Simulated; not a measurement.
# Bands of YSb

```
CELL_PARAMETERS angstrom
0.00000 3.10579 3.10579
3.10579 0.00000 3.10579
3.10579 3.10579 0.00000
ATOMIC_POSITIONS crystal
Y 0.50000 0.50000 0.50000
Sb 0.00000 0.00000 0.00000
```

Atoms are numbered in the order listed.

The cell is the one relaxed in the Materials Project (mp-215), not relaxed further here; entries there can be hypothetical.

Computed with DFT, PBE, all-electron LAPW, Dirac equation with spin-orbit coupling.

Numerical set-up: a Γ-centred 10×10×10 k mesh, Fermi–Dirac smearing of 0.05 eV, basis error target 0.25 meV/atom, no spin polarisation.

Points in fractions of the reciprocal vectors of this cell: Γ (0, 0, 0), X (0.5, 0, 0.5), U (0.625, 0.25, 0.625), K (0.375, 0.375, 0.75), L (0.5, 0.5, 0.5), W (0.5, 0.25, 0.75). The path joins them by straight lines in the order Γ–X–U–K–Γ–L–W–X; legs that retrace an earlier one aren't tabulated. Energies are in eV from the Fermi level.

Is there a gap?

none: bands cross the Fermi level, a metal.

List the levels between -20 and 1.5 eV at the symmetry points.


Γ: -9.87 (×2), 0.08 (×2), 0.89 (×4), 1.00 (×4), 1.06 (×2)
X: -8.74 (×2), -2.98 (×2), -1.05 (×2), -0.61 (×2), -0.49 (×2)
U: -8.56 (×2), -2.85 (×2), -2.64 (×2), -1.40 (×2), 0.97 (×2)
K: -8.56 (×2), -2.85 (×2), -2.64 (×2), -1.40 (×2), 0.97 (×2)
L: -8.46 (×2), -4.24 (×2), -1.98 (×2), -1.72 (×2)
W: -8.53 (×2), -2.66 (×2), -2.39 (×2), -2.21 (×2)

The run behind this (2 atoms in its input) needed 3.2 min of wall time on one thread (processor not recorded). The program was a development build.
